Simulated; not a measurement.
**Trial structures of InGaTe₂: starts and ends**

The calculation used DFT PBE, scalar-relativistic, plane waves, PAW. All cells share a 420 eV cutoff and Γ-centred k meshes spaced at most about 0.3 Å⁻¹ (about 0.25 or finer for metals, 2π included). No spin polarisation in the final relaxations.

Each guess was relaxed in cell and atoms at zero pressure, within the symmetry of its start. All energies are static (0 K, no zero-point motion). Coordination counts Te atoms around Ga and In (those within 1.25 times the shortest such distance or 1.15 times the sum of covalent radii, 1.27 where that leaves under three; the shortest distance is added where it exceeds 1.18 times the sum of covalent radii).

```tsv
guess	made from	start group	V start (Å³/atom)	end group	V end (Å³/atom)	coordination at the end	gap on mesh (eV)	E over the lowest end (meV/atom)
1	random cell	P6/mmm	31.5	?	?	?	?	?
2	random cell	Cmmm	27.3	P4/mmm	28.7	In 6, Ga 6	0	59
3	a Materials Project cell	I4/mcm	31.3	I4/mcm	31.3	In 8 from 3.6 Å, Ga 4	0	0
4	random cell	P4/mmm	28.2	P4/mmm	30.3	In 2, Ga 2 from 3.1 Å	0	356
5	random cell	P-6m2	32.9	P-6m2	38.0	In 6, Ga 2	0	392
6	random cell	Immm	33.3	I4/mmm	29.5	In 4, Ga 4 from 3.1 Å	0	197
```

Guess 1 as it starts:

```
CELL_PARAMETERS angstrom
4.74406 0.00000 0.00000
-2.37203 4.10848 0.00000
0.00000 0.00000 6.46700
ATOMIC_POSITIONS crystal
In 0.00000 0.00000 0.00000
Ga 0.00000 0.00000 0.50000
Te 0.33333 0.66667 0.50000
Te 0.66667 0.33333 0.50000
```

Question: Fill in the missing row: what does this guess relax into, and where does it rank?

Answer: It ends in space group P6/mmm (No. 191), with a = 5.459 Å, c = 5.445 Å, 35.1 Å³/atom and no gap. It lies 0.50 eV/atom over the lowest end, above guess 5 and so the highest of the set. Counting Te atoms around Ga and In, this end has In 12 from 4.2 Å, Ga 6 from 3.2 Å and the lowest (guess 3) has In 8 from 3.6 Å, Ga 4.

```cif
data_structure
_symmetry_space_group_name_H-M 'P 1'
_symmetry_Int_Tables_number 1
_cell_length_a 5.4591
_cell_length_b 5.4591
_cell_length_c 5.4449
_cell_angle_alpha 90.000
_cell_angle_beta 90.000
_cell_angle_gamma 120.000
_cell_volume 140.53
loop_
_atom_site_label
_atom_site_type_symbol
_atom_site_fract_x
_atom_site_fract_y
_atom_site_fract_z
_atom_site_occupancy
In1 In 0.00000 0.00000 0.00000 1
Ga1 Ga 0.00000 0.00000 0.50000 1
Te1 Te 0.33333 0.66667 0.50000 1
Te2 Te 0.66667 0.33333 0.50000 1
```

The zero of energy is the elements' standard structures at the same level; no fitted shifts are applied.

Question: Is the lowest end bound against the elements?

Answer: Yes: its formation energy is −0.30 eV/atom. A negative formation energy is needed for stability but isn't enough: competing phases decide.

Spin–orbit coupling, which can matter for Te, is left out. The zero gap of I4/mcm may come from the functional, which often closes small gaps, or the cell may be a true semimetal. The reference form of Te is held partly by dispersion forces, which this level lacks. Cells relaxed within their symmetry can be saddle points. Some candidate types were left out of the draw beforehand, so a known form may be missing.

Time and hardware: 6 of the runs behind this (PBE cell relaxation; inputs of 4 to 8 atoms) took 50 s to 3.1 min of wall time each (median 81 s), on one thread of Intel Xeon 6975P-C (Granite Rapids). Launch command: `dft run input.yaml --threads 1 --pin off --max-ram 2560MiB --backend cpu --events-out ev --progress --plain --runs-dir out`. The hosts were shared with other jobs. The program was a development build.
